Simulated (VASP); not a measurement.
## HCl: single point with LDA

HCl:

```
CELL_PARAMETERS angstrom
-2.12537 2.87418 2.17190
2.12537 -2.87418 2.17190
2.12537 2.87418 -2.17190
ATOMIC_POSITIONS crystal
H 0.68652 0.68652 0.00000
Cl 0.02445 0.05054 0.97391
```

The cell comes from a database or a generator and needn't be the stable form of this composition.

The cell isn't the ideal one: atom 2 (Cl) moved by (-0.150, +0.300) A along y and z.

```yaml
Program: VASP 6.6.1
Task: single point
Functional: LDA
Potentials_or_basis: VASP PAW LDA potentials, release 64 (H, Cl)
Cutoff: 520 eV
k_mesh: 8 × 8 × 8
Occupations: gaussian, width 0.05 eV
Spin: no spin polarisation
Dipole_correction: no
Further_INCAR_settings: ALGO = Normal; EDIFF = 1e-06; NBANDS = 11
```

```yaml
Pressure: -7.5 GPa
Largest_force: 3.834 eV/Å
Band_gap_on_the_k_mesh: 2.90 eV, direct
```

Forces in eV/Å, atoms in the order of the input:
```
H    0.000 -0.297  3.822
Cl   0.000  0.297 -3.822
```

Stress tensor (GPa, compression positive):
```
 -1.00   0.00   0.00
  0.00  -1.59   1.85
  0.00   1.85 -19.82
```

Levels at points of the mesh, in eV from the valence-band top:
| k point | band 1 | band 2 | band 3 | band 4 | band 5 | band 6 | band 7 | band 8 |
| --- | --- | --- | --- | --- | --- | --- | --- | --- |
| (0.00, 0.00, 0.00) | -13.06 | -2.71 | -0.01 | 0.00 | 2.90 | 7.95 | 11.55 | 12.31 |
| (0.50, 0.00, 0.00) | -12.86 | -3.89 | -0.49 | -0.14 | 6.04 | 8.05 | 10.61 | 10.88 |
| (0.00, 0.50, 0.50) | -12.85 | -4.02 | -0.36 | -0.15 | 6.16 | 8.00 | 10.66 | 11.03 |
| (0.00, 0.50, 0.00) | -12.82 | -3.86 | -0.62 | -0.40 | 6.20 | 7.70 | 9.19 | 11.64 |
| (0.50, 0.50, 0.00) | -12.91 | -2.85 | -1.16 | -0.10 | 3.25 | 9.74 | 10.23 | 11.14 |
| (0.50, 0.50, 0.50) | -12.84 | -3.06 | -1.05 | -0.43 | 3.09 | 8.82 | 11.07 | 13.69 |

Wall time 52 s on 1 thread of Intel(R) Xeon(R) Platinum 8488C (Sapphire Rapids), with other jobs on the host, peak memory 0.19 GiB.

Caveat: forces of over 1 eV/Å show positions far from the minimum, so gaps and moduli don't describe the material at rest. A k mesh can miss the band edges.
